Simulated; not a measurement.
**SnSe: stiffness from a series of strains**

```xyz
2
Lattice="0.0000 3.0100 3.0100 3.0100 0.0000 3.0100 3.0100 3.0100 0.0000" Properties=species:S:1:pos:R:3 pbc="T T T"
Sn    0.0000    0.0000    0.0000
Se    3.0100    3.0100    3.0100
```

Atom numbers follow the list: Sn1, Se2.

The cell is COD entry 9008725, as deposited and not checked against the literature; nothing was relaxed.

Spin–orbit coupling is left out, though it moves levels of the heavy atoms by tenths of an eV or more.

Method: DFT, PBE, all-electron LAPW, scalar-relativistic.

The runs use a Γ-centred 9×9×9 k mesh, Fermi–Dirac smearing of 0.02 eV, basis error target 0.25 meV/atom, no spin polarisation.

The strain is applied along the Cartesian axes of the cell as listed (γ is the engineering shear, twice εxy = εyz = εzx). Fractional coordinates are held (clamped ions).

σ is the change of stress from the unstrained cell, whose pressure is 1.03 GPa (positive in compression); in σ tension is positive, so slopes are stress–strain coefficients at that pressure.

Only quantities that a quadratic follows smoothly over the whole series are listed; rougher ones are left out.

```
      γ  σxy (GPa)
-0.0300      -0.52
-0.0200      -0.36
-0.0100      -0.18
 0.0000       0.00
 0.0100       0.19
 0.0300       0.58
```

(1) Fit the series and read off the stiffness at zero strain.

(2) One run, at γ = 0.0200, is withheld. Predict its row.

Answers

(1) Least-squares fits y = p0 + p1 x + p2 x² to the rows give σxy (GPa): p1 = 18.4, p2 = 32. So C44 (clamped ions) = 18 GPa.

(2) The fits give 0.38; the run gave 0.38.

Cost: 7 timed runs behind this (inputs of 2 atoms) took 32 to 34 s of wall time each (median 33 s), on one thread of Arm Neoverse V1 (where recorded). Launch command of the longest: `dft run input.yaml --threads 1 --pin off --max-ram 3072MiB --backend cpu --events-out ev --progress --plain --runs-dir out`. Some hosts were shared with other jobs. The program was a development build.
